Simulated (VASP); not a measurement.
Crystal: InTe.

```
CELL_PARAMETERS angstrom
-4.30882 4.30882 3.60054
4.30882 -4.30882 3.60054
4.30882 4.30882 -3.60054
ATOMIC_POSITIONS crystal
In 0.75000 0.75000 0.00000
In 0.25000 0.25000 0.00000
In 0.25000 0.75000 0.50000
In 0.75000 0.25000 0.50000
Te 0.67918 0.17918 0.85835
Te 0.17918 0.32082 0.50000
Te 0.82082 0.67918 0.50000
Te 0.32082 0.82082 0.14165
```

The cell is a database's computed one.

* Program: VASP 6.6.1
* Task: relaxation of cell and atoms
* Functional: PBEsol
* Potentials or basis: VASP PAW PBE potentials, release 64 (In_d, Te)
* Cutoff: 600 eV
* k mesh: 6 × 6 × 6
* Occupations: gaussian, width 0.03 eV
* Spin: no spin polarisation

At the start: pressure -1.5 GPa; volume 33.42 Å³/atom.

Problem. How do energy, volume and symmetry change on relaxing?

Solution. Over 9 steps the energy falls by 19.0 meV/atom and the volume is 30.55 Å³/atom (-8.6 %); space group I4/mcm (No. 140, to 0.05 Å).

The path:
| step | energy change (eV) | largest force (eV/Å) | pressure (GPa) | volume (Å³) |
| --- | --- | --- | --- | --- |
| 1 | 0.0000 | 0.1267 | -1.54 | 267.39 |
| 2 | -0.0644 | 0.4303 | 0.11 | 255.13 |
| 3 | -0.0644 | 0.4348 | 0.13 | 254.96 |
| 4 | -0.0981 | 0.3348 | 0.13 | 252.29 |
| 5 | -0.1484 | 0.0771 | 0.23 | 244.40 |
| 6 | -0.1495 | 0.0308 | 0.24 | 243.06 |
| 7 | -0.1498 | 0.0514 | -0.31 | 245.95 |
| 8 | -0.1511 | 0.0126 | -0.06 | 244.57 |
| 9 | -0.1516 | 0.0011 | -0.02 | 244.36 |

Final structure:
```
In Te
1.0
    -4.15836    4.15836    3.53293
     4.15836   -4.15836    3.53293
     4.15836    4.15836   -3.53293
In Te
4 4
Direct
  0.75000 0.75000 0.00000
  0.25000 0.25000 0.00000
  0.25000 0.75000 0.50000
  0.75000 0.25000 0.50000
  0.68834 0.18834 0.87668
  0.18834 0.31166 0.50000
  0.81166 0.68834 0.50000
  0.31166 0.81166 0.12332
```

Caveat: the PAW data sets were made with another functional, which shifts forces and pressure a little.

The PBEsol cell relaxation behind this (8 atoms in its input) needed 34 min of wall time on 2 MPI ranks of Intel Xeon Platinum 8259CL (Skylake/Cascade Lake). The command was `mpirun -np 2 vasp_std > vasp.out`. The host was shared with other jobs, which can slow a run.
